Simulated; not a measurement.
The system is CaF2.

```
Ca F
1.0
     3.74957    0.00000    0.00000
     0.00000    3.74957    0.00000
     0.00000    0.00000    3.02289
Ca F
1 2
Direct
  0.00000 0.00000 0.50000
  0.50000 0.00000 0.00000
  0.00000 0.50000 0.00000
```

The cell comes from a database or a generator and needn't be the stable form of this composition.

Base run:

| Quantity | Value |
| --- | --- |
| Program | unnamed code |
| Functional | r2SCAN |
| Potentials or basis | built-in PAW |
| Cutoff | 500 eV |
| Density cutoff | 2000 eV |
| k mesh | 7 × 7 × 9 |
| Occupations | fermi-dirac, width 0.05 eV |
| Spin | no spin polarisation |

Its results: band gap on the k mesh 5.87 eV, indirect (least direct gap 6.40 eV); pressure -3.3 GPa.

The run is repeated on the same cell with these changes: functional from r2SCAN to LDA; cutoff from 500 eV to 420 eV; density cutoff from 2000 eV to 1680 eV. What comes out?

Band gap on the k mesh 4.96 eV, indirect (least direct gap 5.51 eV); pressure -8.1 GPa.

r2SCAN gives the wider gap, since meta-GGAs in the generalised Kohn-Sham scheme recover part of the derivative discontinuity.

Caveats: the k mesh misses the band edges, so the gap on the mesh is wider than the one along the path; the PAW data sets come from PBE, with cores solved anew for the run's functional, which leaves a small shift of forces and pressure.

Not every run made on this cell is shown here.

Wall time of the runs with 3 atoms in the input: LDA band structure, 5.8 s; r2SCAN band structure, 8.3 s. They ran on one thread of Intel Xeon at 2.3 GHz. Launch command: `dft run input.yaml --threads 1 --pin off --max-ram 3584MiB --backend cpu --events-out ev --progress --plain --runs-dir out`. This isn't a like-for-like benchmark. The hosts were shared, and the program was a development build.
